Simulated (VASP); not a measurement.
The system is Sb2Pd.

```
CELL_PARAMETERS angstrom
6.46113 0.00000 0.00000
0.00000 6.46113 0.00000
0.00000 0.00000 6.46113
ATOMIC_POSITIONS crystal
Sb 0.37268 0.37268 0.37268
Sb 0.12732 0.62732 0.87268
Sb 0.87268 0.12732 0.62732
Sb 0.62732 0.87268 0.12732
Sb 0.62732 0.62732 0.62732
Sb 0.87268 0.37268 0.12732
Sb 0.12732 0.87268 0.37268
Sb 0.37268 0.12732 0.87268
Pd 0.00000 0.00000 0.00000
Pd 0.50000 0.00000 0.50000
Pd 0.50000 0.50000 0.00000
Pd 0.00000 0.50000 0.50000
```

Program: VASP 6.6.1. Alike in all runs: task band structure; no spin polarisation; cell as given; k mesh 6 × 6 × 6; cutoff (eV) 520; smearing methfessel-paxton 0.1 eV.

Problem. Order these runs on this cell by their pressure, lowest first.
A. level LDA; potentials or basis VASP PAW LDA potentials, release 64 (Sb, Pd)
B. level PBEsol; potentials or basis VASP PAW PBE potentials, release 64 (Sb, Pd)
C. level r2SCAN; potentials or basis VASP PAW PBE potentials, release 64 (Sb, Pd)

Solution. A (-2.1 GPa), B (0.0 GPa), C (2.8 GPa).

Caveats: the PAW data sets were made with another functional, which shifts forces and pressure a little (some runs).

Wall-clock times with 12 atoms in the input: PBEsol band structure, 4.7 min; LDA band structure, 4.7 min; r2SCAN band structure, 16 min. They ran on 4 MPI ranks of AMD EPYC 9R45 (Zen 5). Launch command: `mpirun -np 4 vasp_std > vasp.out`. Each time covers all that its run computed. The hosts were shared, so the times are rough.
